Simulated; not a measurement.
Runs of the program on P. It takes space group Cmce (No. 64, orthorhombic). The conventional cell has a = 3.295 Å, b = 10.930 Å, c = 4.544 Å, α = 90.00°, β = 90.00°, γ = 90.00°. P (site symmetry m) is surrounded by 3 P at 2.20 to 2.25 Å.

```csv
task,level,cell,k mesh,points for each segment of the path,gap on the mesh (eV),pressure (GPa),relaxed volume (Å³/atom),largest force (eV/Å)
relaxation of cell and atoms,revPBE+D3(BJ),relaxed,8 × 8 × 6,-,none,0.0,(c),-
band structure,revPBE,as given,8 × 8 × 6,14,0.14,3.3,-,0.36
relaxation of cell and atoms,RPBE,relaxed,8 × 8 × 6,-,0.87,0.0,28.72,-
relaxation of cell and atoms,revPBE+D4,relaxed,8 × 8 × 6,-,-,0.0,15.83,0.01
phonons,LDA,as given,6 × 6 × 5,-,none,-,-,-
relaxation of cell and atoms,PBEsol+D4,relaxed,8 × 8 × 6,-,-,0.0,(d),-
relaxation of cell and atoms,RPBE+D4,relaxed,8 × 8 × 6,-,-,0.0,15.45,-
relaxation of cell and atoms,BLYP+D3(BJ),relaxed,8 × 8 × 6,-,-,0.0,(b),-
relaxation of cell and atoms,LDA,relaxed,8 × 8 × 6,-,-,0.0,17.21,-
relaxation of cell and atoms,PBEsol,relaxed,8 × 8 × 6,-,none,0.0,17.87,-
band structure,RPBE,as given,8 × 8 × 6,14,0.16,(a),-,0.36
relaxation of cell and atoms,BLYP+D4,relaxed,8 × 8 × 6,-,0.20,0.0,18.77,-
```

Alike in all rows: potentials or basis built-in PAW; no spin polarisation; cutoff (eV) 420; smearing fermi-dirac 0.05 eV.

**Question.** Estimate the missing entries.

**Answer.** (a) 3.8; (b) 18.42; (c) 15.75; (d) 16.20.

Caveats: the PAW data sets come from PBE, with cores solved anew for the run's functional, which leaves a small shift of forces and pressure; the plane-wave basis is chosen anew once the cell has moved, so the energies of steps on either side of that aren't comparable (some runs); the volume moved by over 15 % (some runs); pairwise dispersion overbinds metals, which lowers pressure and volume (some runs).

A k mesh can miss the band edges.

A gap of «none» marks a metal or a gap under the smearing width.

Runs at the PBE level aren't shown here.

Time and hardware: 12 timed runs behind this needed 14 s to 2.1 min of wall time each (median 43 s), on 2 threads of Intel Xeon at 2.5 GHz (Skylake/Cascade Lake). For example: revPBE band structure (4 atoms), 14 s; LDA phonon run, 25 s; PBEsol+D4 cell relaxation (4 atoms), 41 s; RPBE+D4 cell relaxation (4 atoms), 47 s; revPBE+D3(BJ) cell relaxation (4 atoms), 54 s; RPBE cell relaxation (4 atoms), 2.1 min. Each time covers all that its run computed. The hosts were shared with other jobs. The program was a development build.
